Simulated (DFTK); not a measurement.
Input of a DFTK 0.8.2 run:

File run.jl:

```julia
using DFTK
using PseudoPotentialData
using Unitful, UnitfulAtomic
using LinearAlgebra, Printf
include("save.jl")
disable_threading()

# lattice vectors are the columns
lattice = austrip(1u"Å") * [           0.0   2.5450727058   2.5450727058;
             2.5450727058            0.0   2.5450727058;
             2.5450727058   2.5450727058            0.0]
symbols   = [:Zr, :O, :O]
positions = [[0.0, 0.0, 0.0],
             [0.75, 0.75, 0.75],
             [0.25, 0.25, 0.25]]
pseudopotentials = PseudoFamily("dojo.nc.sr.pbe.v0_4_1.standard.upf")
elements = Dict(s => ElementPsp(s, pseudopotentials) for s in unique(symbols))
atoms    = [elements[s] for s in symbols]

build_model(lattice, positions; symmetries=true) =
    model_DFT(lattice, atoms, positions;
              functionals=PBE(),
              temperature=austrip(0.05u"eV"),
              smearing=Smearing.FermiDirac(),
              symmetries)
Ecut  = 42.0  # hartree
kgrid = [9, 9, 9]
tol   = 1e-6
to_GPa = ustrip(uconvert(u"GPa", 1u"hartree/bohr^3"))

model = build_model(lattice, positions)
basis = PlaneWaveBasis(model; Ecut, kgrid)
display(basis)
scfres = self_consistent_field(basis;
                               tol,
                               nbandsalg=AdaptiveBands(model; n_bands_converge=17))
display(scfres.energies)
@printf "Fermi level: %.6f eV\n" ustrip(auconvert(u"eV", something(scfres.εF, NaN)))
forces = compute_forces_cart(scfres)
println("Forces (eV/Å)")
for (s, f) in zip(symbols, forces)
    @printf "%-3s %12.6f %12.6f %12.6f\n" s ustrip.(auconvert.(u"eV/Å", f))...
end
stress = compute_stresses_cart(scfres)
println("Stress (GPa)")
display(round.(stress * to_GPa; digits=4))
println("Levels at the first k-point (eV): ", round.(ustrip.(auconvert.(u"eV", scfres.eigenvalues[1][1:scfres.n_bands_converge])); digits=4))
save_scf!(scfres; forces, stress)
```

Potentials or basis: dojo.nc.sr.pbe.v0_4_1.standard.upf (PBE).

Launch:

```bash
$ julia --threads=1 run.jl  # save.jl only writes the numbers to a file and isn't shown; printed stress counts tension as positive; times include loading and compiling
```

Problem. Estimate the pressure.

Solution. 3.3 GPa.

Problem. Estimate the band gap on the k mesh.

Solution. 3.42 eV, indirect (least direct gap 3.90 eV).

Caveat: an odd mesh through Γ misses points on the zone boundary, where band edges often lie.

The PBE single point behind this (3 atoms in its input) took 2.1 min on one thread of AMD EPYC 9R14 (Zen 4). The host was shared with other jobs.
